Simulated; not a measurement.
## TlCrTe₂ (P-3m1): the held moment from field and pressure

```xyz
4
Lattice="4.1098 0.0000 0.0000 -2.0549 3.5592 0.0000 0.0000 0.0000 7.9489" Properties=species:S:1:pos:R:3 pbc="T T T"
Cr    0.0000    0.0000    3.9744
Tl    0.0000    0.0000    0.0000
Te    2.0549    1.1864    5.4315
Te    0.0000    2.3728    2.5174
```

The source of the geometry is a structure from the Materials Project; atoms and cell stay fixed.

Functional, mesh and filling: PBE, 8×8×4 k mesh, Fermi–Dirac smearing of 0.1 eV. PAW means the program on its default frozen-core files. Site moments are integrated in spheres about the atoms. Start moments (μB): Cr1 3.

The free run ends with 3.05 μB per cell. Further runs hold the cell's moment M by two Fermi levels; B is half their difference over μB, positive where the field raises M. Some of them:

```json
{"M (μB/cell)": "3.35", "B (T)": "5965", "ΔF over the free run (meV/cell)": "60.0", "pressure (GPa)": "0.0"}
{"M (μB/cell)": "4.57", "B (T)": "15544", "ΔF over the free run (meV/cell)": "892.6", "pressure (GPa)": "1.3"}
```

Problem. Another run of the series gave B (T) = -11135, ΔF over the free run (meV/cell) = 439.0, pressure (GPa) = -1.7. Which moment was held?
A. 2.74
B. 2.04
C. 3.81

Solution. B. M (μB/cell) = 2.04.

The whole series:

```tsv
M (μB/cell)	B (T)	ΔF over the free run (meV/cell)	pressure (GPa)
2.04	-11135	439.0	-1.7
2.74	-6054	62.7	-0.6
3.35	5965	60.0	0.0
3.81	11293	294.1	0.3
4.57	15544	892.6	1.3
```

The runs typed with the search for lower states off end where their start leads. Spin–orbit coupling is left out although heavy atoms are present. The magnetic state is the one that this cell and start allow. It needn't be the compound's measured order, which may need a larger cell or be absent.

Run times: 6 timed runs behind this (inputs of 4 atoms) took 8.1 to 11 s of wall time each (median 8.4 s), on 2 threads of Arm Neoverse V2. Launch command: `dft run input.yaml --threads 2 --pin off --max-ram 6144MiB --backend cpu --events-out ev --progress --plain --runs-dir out`. The hosts were shared, and the program was a development build.
